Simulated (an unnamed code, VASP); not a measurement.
# MoSe2: VASP beside the unnamed code

```
Mo Se
1.0
     3.28800    0.00000    0.00000
    -1.64400    2.84749    0.00000
     0.00000    0.00000   12.90000
Mo Se
2 4
Cartesian
  1.6440 0.9492 9.6750
  0.0000 1.8983 3.2250
  1.6440 0.9492 4.8375
  0.0000 1.8983 11.2875
  1.6440 0.9492 1.6125
  0.0000 1.8983 8.0625
```

Alike in both runs: task single point; functional PBE; k mesh 9 × 9 × 2; occupations gaussian, width 0.014 eV; no spin polarisation.

|  | VASP | unnamed code |
| --- | --- | --- |
| version | VASP 6.6.1 | unnamed code |
| potentials or method | VASP PAW PBE potentials, release 64 (Mo_sv, Se) | unnamed-code PAW |
| plane-wave cutoff (eV) | 520 | 420 |
| valence electrons in the cell | 52 | 92 |

The unnamed code gave:

```
gap on the k mesh at the Fermi level (eV)       : 0.89
least direct gap on the mesh (eV)               : 1.38
pressure (GPa)                                  : 8.0
largest component of the traceless stress (GPa) : 3.62
rms of the force components (eV/Å)              : 0.520
```

Problem. Estimate VASP's values.

Solution. gap on the k mesh at the Fermi level (eV): 0.88; least direct gap on the mesh (eV): 1.38; pressure (GPa): 8.3; largest component of the traceless stress (GPa): 3.68; rms of the force components (eV/Å): 0.540.

Atom by atom the forces differ by 0.020 eV/Å (rms over components). The two sets of potentials don't hold the same shells in valence.

Caveats: the cell's inner coordinates are idealised or old, which leaves forces on the atoms; this functional lacks dispersion, which binds the layers, so the pressure and a relaxed spacing across them are unreliable; an odd mesh through Γ misses points on the zone boundary, where band edges often lie (VASP); odd divisions of the mesh miss points on the zone boundary, where band edges often lie, so the gap on the mesh can be too wide (unnamed code). A hybrid or GW would open this gap; PBE tends to underestimate it.

Cost of the runs:

- unnamed code: 13 s of wall time on 2 threads of an Intel Xeon at 2.5 GHz (Skylake/Cascade Lake), started by `dft run input.yaml --threads 2 --pin off --max-ram 5632MiB --backend cpu --events-out ev --progress --plain --runs-dir out`.

Each time is that of a single run on a shared host, so it is rough. A run may also have computed things that aren't shown. The unnamed code was a development build.
